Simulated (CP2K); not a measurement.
# CuO (Tenorite) (Cc) in CP2K: equation of state

How stiff is CuO (Tenorite) in PBEsol, and what volume does it want? The cell is scaled to several volumes.

Everything below comes from runs of CP2K 2026.2. Logs are shortened: lines on timing, memory, paths and dates and some standing lists are left out, and cuts for length are marked.

**1. The structure**

Symmetry: Cc, No. 9, monoclinic system. Conventional cell: a = 4.689 Å, b = 3.427 Å, c = 5.132 Å, α = 90.00°, β = 99.65°, γ = 90.00°. Around Cu (site symmetry 1) lie 4 O at 1.91 to 2.02 Å. Around O (site symmetry 1) lie 4 Cu at 1.91 to 2.02 Å.

**2. Single point, PBEsol, 10.16 Å³/atom**

The input, cuo_eos.inp:

```
&GLOBAL
  PROJECT cuo_eos
  RUN_TYPE ENERGY_FORCE
  PRINT_LEVEL LOW
&END GLOBAL
&FORCE_EVAL
  METHOD QS
  STRESS_TENSOR ANALYTICAL
  &DFT
    BASIS_SET_FILE_NAME BASIS_MOLOPT_UZH
    POTENTIAL_FILE_NAME POTENTIAL_UZH
    &MGRID
      CUTOFF 600
      REL_CUTOFF 60
      NGRIDS 4
    &END MGRID
    &QS
      METHOD GPW
      EPS_DEFAULT 1.0E-10
    &END QS
    &KPOINTS
      SCHEME MONKHORST-PACK 10 10 5
      GAMMA_CENTERED T
      SYMMETRY T
      SYMMETRY_BACKEND SPGLIB
    &END KPOINTS
    &SCF
      SCF_GUESS ATOMIC
      EPS_SCF 1.0E-6
      MAX_SCF 100
      ADDED_MOS 20
      CHOLESKY OFF
      EPS_EIGVAL 1.0E-7
      &DIAGONALIZATION ON
        ALGORITHM STANDARD
      &END DIAGONALIZATION
      &MIXING ON
        METHOD BROYDEN_MIXING
        ALPHA 0.4
        BETA 1.5
        NBUFFER 8
      &END MIXING
      &SMEAR ON
        METHOD FERMI_DIRAC
        ELECTRONIC_TEMPERATURE [K] 580.226
      &END SMEAR
    &END SCF
    &XC
      &XC_FUNCTIONAL
        &GGA_X_PBE_SOL
        &END GGA_X_PBE_SOL
        &GGA_C_PBE_SOL
        &END GGA_C_PBE_SOL
      &END XC_FUNCTIONAL
    &END XC
    &PRINT
      &KPOINTS ON
      &END KPOINTS
      &MULLIKEN ON
      &END MULLIKEN
      &MO ON
        ENERGIES T
        OCCUPATION_NUMBERS T
        &EACH
          QS_SCF 0
        &END EACH
        ADD_LAST NUMERIC
      &END MO
    &END PRINT
  &END DFT
  &SUBSYS
    &CELL
      A 2.9039840190 0.0000000000 0.0000000000
      B 0.8821136913 2.7667668167 0.0000000000
      C -0.6948036751 -0.5077417171 5.0594363927
      PERIODIC XYZ
    &END CELL
    &COORD
      SCALED
      Cu  0.4968000000 0.0032000000 0.5000000000
      Cu  0.0032000000 0.4968000000 0.0000000000
      O   0.4056000000 0.5714000000 0.7537000000
      O   0.5714000000 0.4056000000 0.2537000000
    &END COORD
    &KIND Cu
      BASIS_SET TZVP-MOLOPT-PBE-GTH-q11
      POTENTIAL GTH-PBE-q11
    &END KIND
    &KIND O
      BASIS_SET TZVP-MOLOPT-PBE-GTH-q6
      POTENTIAL GTH-PBE-q6
    &END KIND
    &PRINT
      &ATOMIC_COORDINATES ON
      &END ATOMIC_COORDINATES
      &CELL ON
      &END CELL
    &END PRINT
  &END SUBSYS
  &PRINT
    &FORCES ON
    &END FORCES
    &STRESS_TENSOR ON
    &END STRESS_TENSOR
  &END PRINT
&END FORCE_EVAL
```

Potentials or basis: POTENTIAL_UZH Cu GTH-PBE-q11, O GTH-PBE-q6; TZVP-MOLOPT-PBE-GTH basis.

Command:

```
> OMP_NUM_THREADS=1 mpirun -n 4 cp2k.psmp -i cuo_eos.inp -o cuo_eos.out
```

cuo_eos.out:

```text

 CP2K| version string:                                       CP2K version 2026.2
 CP2K| Input file name                                               cuo_eos.inp

 GLOBAL| Force Environment number                                              1
 GLOBAL| Basis set file name                                    BASIS_MOLOPT_UZH
 GLOBAL| Potential file name                                       POTENTIAL_UZH
 GLOBAL| MM Potential file name                                     MM_POTENTIAL
 GLOBAL| Coordinate file name                                      __STD_INPUT__
 GLOBAL| Method name                                                        CP2K
 GLOBAL| Project name                                                    cuo_eos
 GLOBAL| Run type                                                   ENERGY_FORCE
 GLOBAL| FFT library                                                       FFTW3
 GLOBAL| Diagonalization library                                       ScaLAPACK
 GLOBAL| Cholesky decomposition library                                ScaLAPACK
 GLOBAL| DGEMM library                                                      BLAS
 GLOBAL| Direct generalized diagonalization requested                          F
 GLOBAL| Matrix multiplication library                                 ScaLAPACK
 GLOBAL| Global print level                                                  LOW
 GLOBAL| Total number of message passing processes                             4
 GLOBAL| Number of threads for this process                                    1
 GLOBAL| CPU model name                                                  UNKNOWN

 CELL| Volume [angstrom^3]:                                            40.650784
 CELL| Vector a [angstrom]:       2.904     0.000     0.000   |a| =     2.903984
 CELL| Vector b [angstrom]:       0.882     2.767     0.000   |b| =     2.903984
 CELL| Vector c [angstrom]:      -0.695    -0.508     5.059   |c| =     5.132100
 CELL| Angle (b,c), alpha [degree]:                                    97.780819
 CELL| Angle (a,c), beta  [degree]:                                    97.780819
 CELL| Angle (a,b), gamma [degree]:                                    72.316432
 CELL| Numerically orthorhombic:                                              NO
 CELL| Periodicity                                                           XYZ

 CELL_REF| Volume [angstrom^3]:                                        40.650784
 CELL_REF| Vector a [angstrom     2.904     0.000     0.000   |a| =     2.903984
 CELL_REF| Vector b [angstrom     0.882     2.767     0.000   |b| =     2.903984
 CELL_REF| Vector c [angstrom    -0.695    -0.508     5.059   |c| =     5.132100
 CELL_REF| Angle (b,c), alpha [degree]:                                97.780819
 CELL_REF| Angle (a,c), beta  [degree]:                                97.780819
 CELL_REF| Angle (a,b), gamma [degree]:                                72.316432
 CELL_REF| Numerically orthorhombic:                                          NO
 CELL_REF| Periodicity                                                       XYZ
[... 9 lines left out ...]
 TOTAL NUMBERS AND MAXIMUM NUMBERS

  Total number of            - Atomic kinds:                                   2
                             - Atoms:                                          4
                             - Shell sets:                                     4
                             - Shells:                                        34
                             - Primitive Cartesian functions:                 22
                             - Cartesian basis functions:                    116
                             - Spherical basis functions:                    102

  Maximum angular momentum of- Orbital basis functions:                        3
                             - Local part of the GTH pseudopotential:          2
                             - Non-local part of the GTH pseudopotential:      4

 MODULE QUICKSTEP: ATOMIC COORDINATES IN ANGSTROM

   Atom Kind Element         X             Y             Z       Z(eff)     Mass
      1    1 Cu   29      1.098120     -0.245017      2.529718  11.0000  63.5460
      2    1 Cu   29      0.447527      1.374530      0.000000  11.0000  63.5460
      3    2 O     8      1.158222      1.198246      3.813297   6.0000  15.9994
      4    2 O     8      1.840850      0.993387      1.283579   6.0000  15.9994

 SCF PARAMETERS         Density guess:                                    ATOMIC
                        --------------------------------------------------------
                        max_scf:                                             100
[... 7 lines left out ...]
                        --------------------------------------------------------
                        level_shift [a.u.]:                             0.000000
[... 13 lines left out ...]
                                    Kpoints
 *******************************************************************************
 BRILLOUIN| K-point scheme                                        Monkhorst-Pack
 BRILLOUIN| K-Point grid                                            10   10    5
 BRILLOUIN| Gamma-centered k-point mesh                                     ON
 BRILLOUIN| K-point symmetry accuracy                               0.100000E-05
 BRILLOUIN| K-Point point group symmetrization                                ON
 BRILLOUIN| Symmetry backend                                             SPGLIB
 BRILLOUIN| Symmetry reduction method                                    SPGLIB
 BRILLOUIN| Wavefunction type                                            COMPLEX
 BRILLOUIN| List of Kpoints [2 Pi/Bohr]                                      141
 BRILLOUIN| Number           Weight            X              Y              Z
 BRILLOUIN|     1           0.00400       -0.40000       -0.40000       -0.40000
 BRILLOUIN|     2           0.00400       -0.40000       -0.40000       -0.20000
 BRILLOUIN|     3           0.00400       -0.40000       -0.40000        0.00000
 BRILLOUIN|     4           0.00400       -0.40000       -0.40000        0.20000
 BRILLOUIN|     5           0.00400       -0.40000       -0.40000        0.40000
 BRILLOUIN|     6           0.00800       -0.40000       -0.30000       -0.40000
[... 32 lines left out ...]
 BRILLOUIN|    39           0.00800       -0.40000        0.30000        0.20000
 BRILLOUIN|    40           0.00800       -0.40000        0.30000        0.40000
 [... further k-points ...]
 *******************************************************************************

 Extrapolation method: initial_guess

 Number of electrons:                                                         34
 Number of occupied orbitals:                                                 17
 Number of molecular orbitals:                                                37

 Number of orbital functions:                                                102
 Number of independent orbital functions:                                    102

 SCF WAVEFUNCTION OPTIMIZATION

  Step     Update method      Time    Convergence         Total energy    Change
  ------------------------------------------------------------------------------
     1 NoMix/Diag. 0.40E+00    6.1     1.50140604      -127.3546553144 -1.27E+02
     2 Broy./Diag. 0.40E+00    5.2     0.09747319      -124.7509276326  2.60E+00
     3 Broy./Diag. 0.40E+00    5.1     0.04645022      -126.5070216562 -1.76E+00
     4 Broy./Diag. 0.40E+00    5.2     0.00584569      -127.3018625296 -7.95E-01
     5 Broy./Diag. 0.40E+00    5.2     0.00623362      -127.2722051075  2.97E-02
     6 Broy./Diag. 0.40E+00    5.3     0.00336717      -127.2315523281  4.07E-02
     7 Broy./Diag. 0.40E+00    5.3     0.00159997      -127.2491166496 -1.76E-02
     8 Broy./Diag. 0.40E+00    5.1     0.00048134      -127.2558045685 -6.69E-03
     9 Broy./Diag. 0.40E+00    5.3     0.00007230      -127.2565124068 -7.08E-04
    10 Broy./Diag. 0.40E+00    5.1     0.00006179      -127.2566364224 -1.24E-04
    11 Broy./Diag. 0.40E+00    5.0     0.00000897      -127.2566981266 -6.17E-05
    12 Broy./Diag. 0.40E+00    5.2     0.00000824      -127.2566682023  2.99E-05
    13 Broy./Diag. 0.40E+00    5.1     0.00000136      -127.2566677099  4.92E-07
    14 Broy./Diag. 0.40E+00    4.9     0.00000060      -127.2566674349  2.75E-07

  *** SCF run converged in    14 steps ***

  Electronic density on regular grids:        -33.9999999678        0.0000000322
  Core density on regular grids:               33.9999999972       -0.0000000028
  Total charge density on r-space grids:        0.0000000294
  Total charge density g-space grids:           0.0000000294

  Overlap energy of the core charge distribution:               0.00000004019496
  Self energy of the core charge distribution:               -212.41984136823689
  Core Hamiltonian energy:                                     67.70812825913541
  Hartree energy:                                              39.46405016498120
  Exchange-correlation energy:                                -22.00831526533397
  Electronic entropic energy:                                  -0.00068926493239
  Fermi energy:                                                 0.21147993740669

  Total energy:                                              -127.25666743487186
  Total energy (extrapolated to T->0):                       -127.25632280240566

 MO| EIGENVALUES AND OCCUPATION NUMBERS FOR K POINT 1
 MO|
 MO|  Index      Eigenvalue [a.u.]        Eigenvalue [eV]             Occupation
 MO|      1              -0.476772             -12.973633               2.000000
 MO|      2              -0.474476             -12.911157               2.000000
 MO|      3              -0.043014              -1.170477               2.000000
 MO|      4              -0.038170              -1.038671               2.000000
 MO|      5              -0.003890              -0.105861               2.000000
 MO|      6               0.003324               0.090462               2.000000
[... 588 lines left out ...]
 MO|     36               1.359078              36.982396               0.000000
 MO|     37               1.409300              38.349015               0.000000
 MO| Sum:                                                              34.000000
 MO| E(Fermi):            0.211480 a.u.          5.754662 eV

 [... the levels of further k-points ...]

 !-----------------------------------------------------------------------------!
                     Mulliken Population Analysis

 #  Atom  Element  Kind  Atomic population                           Net charge
       1     Cu       1         10.206560                              0.793440
       2     Cu       1         10.206543                              0.793457
       3     O        2          6.793449                             -0.793449
       4     O        2          6.793448                             -0.793448
 # Total charge                             34.000000                  0.000000

 !-----------------------------------------------------------------------------!

 ENERGY| Total FORCE_EVAL ( QS ) energy [hartree]           -127.256662350433260

 FORCES| Atomic forces [hartree/bohr]
 FORCES|   Atom     x               y               z               |f|
 FORCES|      1 -6.26305602E-03 -1.34667902E-02  5.00740531E-03   1.56733665E-02
 FORCES|      2 -1.47001179E-02 -1.84410673E-03  5.04853750E-03   1.56518985E-02
 FORCES|      3  1.36146687E-02  3.27804959E-03 -4.85771125E-03   1.48223537E-02
 FORCES|      4  7.38544454E-03  1.18230527E-02 -5.22376901E-03   1.48868105E-02
 FORCES| Sum     3.69392267E-05 -2.09794639E-04 -2.55374480E-05
 FORCES| Total atomic force                                       2.14547100E-04

 STRESS| Analytical stress tensor [bar]
 STRESS|                        x                   y                   z
 STRESS|      x        1.35583832871E+04  -8.17674997810E+03  -1.43572390440E+04
 STRESS|      y       -8.17674997810E+03   1.87709367987E+04  -1.04780856546E+04
 STRESS|      z       -1.43572390440E+04  -1.04780856546E+04   3.01603169893E+03
 STRESS| 1/3 Trace                                             1.17817839282E+04
 STRESS| Determinant                                          -7.25205789821E+12

 STRESS| Eigenvectors and eigenvalues of the analytical stress tensor [bar]
 STRESS|                        1                   2                   3
 STRESS| Eigenvalues  -1.26208979992E+04   2.32194784716E+04   2.47467713124E+04
 STRESS|      x           0.533426666778      0.603165118666     -0.592999014160
 STRESS|      y           0.389549914599      0.447114330927      0.805195404306
 STRESS|      z           0.750804139044     -0.660515415947      0.003539786749
```

It took 83 s on 4 MPI ranks of Arm Neoverse V1, shared host.

Results:

| Quantity | Value |
| --- | --- |
| Free energy | -3462.8299 eV |
| Pressure | 1.2 GPa |
| Largest force | 0.806 eV/Å |
| Band gap on the k mesh | none (metal or under the smearing width) |
| Mulliken charges | Cu +0.79; O -0.79 e |

Caveat: Mulliken charges move with the basis; the potentials were made for another functional, which shifts forces and pressure; the basis of atomic orbitals isn't converged, which shifts pressures, moduli and gaps; the run has no spin polarisation; semilocal functionals often make such compounds metallic where correlation or magnetic order opens a gap, which also shifts bond lengths.

**3. Single point, PBEsol, 9.96 Å³/atom (volume scaled by 0.98)**

cuo_eos.inp: that of step 2 with these lines changed.

```diff
@@ -11,2 +11,3 @@
     POTENTIAL_FILE_NAME POTENTIAL_UZH
+    WFN_RESTART_FILE_NAME previous-RESTART.kp
     &MGRID
@@ -27,3 +28,3 @@
     &SCF
-      SCF_GUESS ATOMIC
+      SCF_GUESS RESTART
       EPS_SCF 1.0E-6
@@ -72,5 +73,5 @@
     &CELL
-      A 2.9039840190 0.0000000000 0.0000000000
-      B 0.8821136913 2.7667668167 0.0000000000
-      C -0.6948036751 -0.5077417171 5.0594363927
+      A 2.8844936061 0.0000000000 0.0000000000
+      B 0.8761932868 2.7481973524 0.0000000000
+      C -0.6901404227 -0.5043339519 5.0254794206
       PERIODIC XYZ
```

Potentials or basis: POTENTIAL_UZH Cu GTH-PBE-q11, O GTH-PBE-q6; TZVP-MOLOPT-PBE-GTH basis.

Command:

```
> OMP_NUM_THREADS=1 mpirun -n 4 cp2k.psmp -i cuo_eos.inp -o cuo_eos.out
```

It took 62 s on 4 MPI ranks of Arm Neoverse V1, shared host.

The run converged. Its results:

```
Free energy            : -3462.8140 eV
Pressure               : 5.2 GPa
Largest force          : 0.875 eV/Å
Band gap on the k mesh : none (metal or under the smearing width)
Mulliken charges       : Cu +0.79; O -0.79 e
```

Caveat: Mulliken charges move with the basis; the potentials were made for another functional, which shifts forces and pressure; the basis of atomic orbitals isn't converged, which shifts pressures, moduli and gaps; the run has no spin polarisation; semilocal functionals often make such compounds metallic where correlation or magnetic order opens a gap, which also shifts bond lengths.

**4. Single point, PBEsol, 10.37 Å³/atom (volume scaled by 1.02)**

cuo_eos.inp: that of step 3 with these lines changed.

```diff
@@ -73,5 +73,5 @@
     &CELL
-      A 2.8844936061 0.0000000000 0.0000000000
-      B 0.8761932868 2.7481973524 0.0000000000
-      C -0.6901404227 -0.5043339519 5.0254794206
+      A 2.9232162617 0.0000000000 0.0000000000
+      B 0.8879556741 2.7850903097 0.0000000000
+      C -0.6994051580 -0.5111043430 5.0929435705
       PERIODIC XYZ
```

Command:

```
> OMP_NUM_THREADS=1 mpirun -n 4 cp2k.psmp -i cuo_eos.inp -o cuo_eos.out
```

Run time: 60 s. Hardware: 4 MPI ranks of Arm Neoverse V1, shared host.

Results (log left out):

| Quantity | Value |
| --- | --- |
| Free energy | -3462.8260 eV |
| Pressure | -2.4 GPa |
| Band gap on the k mesh | none (metal or under the smearing width) |
| Mulliken charges | Cu +0.80; O -0.80 e |

Caveat: the forces don't sum to zero, a sign of grid noise; Mulliken charges move with the basis; the potentials were made for another functional, which shifts forces and pressure; the basis of atomic orbitals isn't converged, which shifts pressures, moduli and gaps; the run has no spin polarisation; semilocal functionals often make such compounds metallic where correlation or magnetic order opens a gap, which also shifts bond lengths.

**5. Single point, PBEsol, 9.76 Å³/atom (volume scaled by 0.96)**

cuo_eos.inp: that of step 4 with these lines changed.

```diff
@@ -73,5 +73,5 @@
     &CELL
-      A 2.9232162617 0.0000000000 0.0000000000
-      B 0.8879556741 2.7850903097 0.0000000000
-      C -0.6994051580 -0.5111043430 5.0929435705
+      A 2.8647361805 0.0000000000 0.0000000000
+      B 0.8701917746 2.7293734921 0.0000000000
+      C -0.6854132851 -0.5008795013 4.9910572484
       PERIODIC XYZ
```

Command:

```
> OMP_NUM_THREADS=1 mpirun -n 4 cp2k.psmp -i cuo_eos.inp -o cuo_eos.out
```

Run time: 69 s. Hardware: 4 MPI ranks of Arm Neoverse V1, shared host.

Results (log left out):

- Free energy: -3462.7766 eV
- Pressure: 9.6 GPa
- Largest force: 0.948 eV/Å
- Band gap on the k mesh: none (metal or under the smearing width)
- Mulliken charges: Cu +0.78; O -0.78 e

Caveat: Mulliken charges move with the basis; the potentials were made for another functional, which shifts forces and pressure; the basis of atomic orbitals isn't converged, which shifts pressures, moduli and gaps; the run has no spin polarisation; semilocal functionals often make such compounds metallic where correlation or magnetic order opens a gap, which also shifts bond lengths.

(Part 1 of 2 ends here.)
